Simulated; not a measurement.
## Te under changes of volume

One of the cells (32.696 Å³/atom); the others are scaled copies at fixed shape and fractional positions:

```
CELL_PARAMETERS angstrom
3.82029 -2.14820 0.00000
3.82029 2.14820 0.00000
-0.09429 0.00000 5.97609
ATOMIC_POSITIONS crystal
Te 0.00000 0.00000 0.00000
Te 0.30945 0.30945 0.33881
Te 0.69055 0.69055 0.66119
```

This isn't the form of Te at room conditions, which is trigonal, of chains.

| Property | Result |
| --- | --- |
| Program | unnamed code |
| Functional | r2SCAN |
| Potentials or basis | all-electron LAPW, scalar-relativistic |
| Cutoff | 183 eV (chosen from the basis error) |
| Basis error allowed | 0.002 eV/atom |
| k mesh | 7 × 7 × 5 |
| Occupations | fermi-dirac, width 0.05 eV |
| Spin | no spin polarisation |

```tsv
volume (Å³/atom)	energy over the lowest point (meV/atom)	pressure (GPa)	largest force (eV/Å)
30.734	22.75	3.8	0.188
31.388	9.99	2.4	0.118
32.042	?	?	?
32.696	0.00	0.1	0.007
33.350	1.71	-0.9	0.063
34.004	7.24	-1.8	0.116
34.658	16.18	-2.6	0.165
```

Problem. What does the run at 32.042 Å³/atom give?

Solution. Energy over the lowest point 2.59 meV/atom; pressure 1.2 GPa; largest force 0.053 eV/Å.

Worked out: A Birch-Murnaghan fit of order 3 (a polynomial in V^(-2/3)) to the other rows has its minimum at 32.75 Å³/atom with B0 = V·E''(V) = 52 GPa and B' = 4.7 at fixed shape and positions, which overstates the stiffness. It gives 2.60 meV/atom at 32.042 Å³/atom, against the run's 2.59, and -dE/dV = 1.2 GPa, against 1.2.

Energies are extrapolated to zero smearing.

Cost: 6 timed runs behind this (r2SCAN single point; inputs of 3 atoms) took 17 to 19 s of wall time each (median 18 s), on 2 threads of Arm Neoverse V2. Launch command: `dft run input.yaml --threads 2 --pin off --max-ram 8192MiB --backend cpu --events-out ev --progress --plain --runs-dir out`. The hosts were shared, and the program was a development build.
